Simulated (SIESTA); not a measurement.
**NbRh2 under changes of volume**

One of the cells (15.729 Å³/atom); the others are scaled copies at fixed shape and fractional positions:

```
Rh Nb
1.0
     4.87243    0.00000    0.00000
     0.00000    2.83624    0.00000
    -1.47079    0.00000    6.82920
Rh Nb
4 2
Direct
  0.00000 0.00000 0.00000
  0.50000 0.50000 0.00000
  0.73059 0.50000 0.66530
  0.26941 0.50000 0.33470
  0.23300 0.00000 0.67351
  0.76700 0.00000 0.32649
```

The cell comes from a database or a generator and needn't be the stable form of this composition.

| Quantity | Value |
| --- | --- |
| Program | SIESTA 5.4.2 |
| Functional | PBEsol |
| Potentials or basis | PseudoDojo 0.4 standard (PBEsol files) |
| Basis | DZP (energy shift 0.003 Ry; two zetas on semicore shells) |
| Grid cutoff | 800 Ry |
| Energy shift | 0.003 Ry |
| k mesh | 6 × 9 × 4 |
| Occupations | fermi-dirac, width 0.05 eV |
| Spin | no spin polarisation |

```csv
volume (Å³/atom),energy over the lowest point (meV/atom),pressure (GPa),largest force (eV/Å)
14.496,7.78,7.0,0.169
14.804,0.00,1.2,0.131
15.112,2.87,-4.0,0.105
15.729,36.05,-12.7,0.124
16.038,?,?,?
16.346,99.11,-19.6,0.143
```

Task: What does the run at 16.038 Å³/atom give?

Result: Energy over the lowest point 64.26 meV/atom; pressure -16.4 GPa; largest force 0.136 eV/Å.

Worked out: A Birch-Murnaghan fit of order 3 (a polynomial in V^(-2/3)) to the other rows has its minimum at 14.87 Å³/atom with B0 = V·E''(V) = 261 GPa and B' = 4.8 at fixed shape and positions, which overstates the stiffness. It gives 64.33 meV/atom at 16.038 Å³/atom, against the run's 64.26, and -dE/dV = -16.5 GPa, against -16.4.

Energies are extrapolated to zero smearing.

Caveats: the basis of atomic orbitals isn't converged, which shifts pressures, moduli and gaps.

Timing: 6 timed runs behind this (PBEsol single point; inputs of 6 atoms) needed 4.6 to 5 min of wall time each (median 4.8 min), on one thread of Arm Neoverse V1. Launch command of the longest: `siesta NbRh2.fdf > NbRh2.out 2>&1`. The hosts were shared with other jobs.
